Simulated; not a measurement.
SnPt: band structure with PBE

The system is SnPt.

```xyz
4
Lattice="4.1014 0.0000 0.0000 -2.0507 3.5519 0.0000 0.0000 0.0000 5.4405" Properties=species:S:1:pos:R:3 pbc="T T T"
Pt    0.0000    0.0000    2.7203
Pt    0.0000    0.0000    0.0000
Sn    2.0507    1.1840    4.0804
Sn    0.0000    2.3679    1.3601
```

| Item | Value |
| --- | --- |
| Program | unnamed code |
| Task | band structure |
| Functional | PBE |
| Potentials or basis | built-in PAW |
| Cutoff | 420 eV (not typed: the program's choice for these potentials) |
| k mesh | 6 × 6 × 4 |
| Occupations | fermi-dirac, width 0.05 eV |
| Spin | spin-orbit coupling, no magnetisation |
| Path | [["G", "M", "K", "G", "A", "L", "H", "A"], ["L", "M"], ["K", "H"]] |
| Points for each segment of the path | 14 |

- Pressure: 7.3 GPa
- Band gap on the k mesh: none (metal or under the smearing width)

Stress tensor (GPa, compression positive):
```
7.32 0.00 0.00
0.00 7.32 0.00
0.00 0.00 7.13
```

Levels at the corners of the path, in eV from the Fermi level:
```tsv
point	band 61	band 62	band 63	band 64	band 65	band 66	band 67	band 68
Γ	1.17	1.17	1.28	1.28	2.26	2.26	3.78	3.78
M	-1.88	-1.88	-1.68	-1.68	-1.44	-1.44	1.14	1.14
K	-1.64	-1.64	-1.09	-1.09	0.59	0.59	0.60	0.60
Γ	1.17	1.17	1.28	1.28	2.26	2.26	3.78	3.78
A	1.06	1.06	1.06	1.06	3.78	3.78	3.78	3.78
L	-2.35	-2.35	-2.35	-2.35	1.66	1.66	1.66	1.66
H	-1.37	-1.37	-1.26	-1.26	-1.06	-1.06	-0.98	-0.98
A	1.06	1.06	1.06	1.06	3.78	3.78	3.78	3.78
L	-2.35	-2.35	-2.35	-2.35	1.66	1.66	1.66	1.66
M	-1.88	-1.88	-1.68	-1.68	-1.44	-1.44	1.14	1.14
K	-1.64	-1.64	-1.09	-1.09	0.59	0.59	0.60	0.60
H	-1.37	-1.37	-1.26	-1.26	-1.06	-1.06	-0.98	-0.98
```

Wall time 2.2 min on 2 threads of Arm Neoverse V2, on a shared host, peak memory 0.97 GiB.
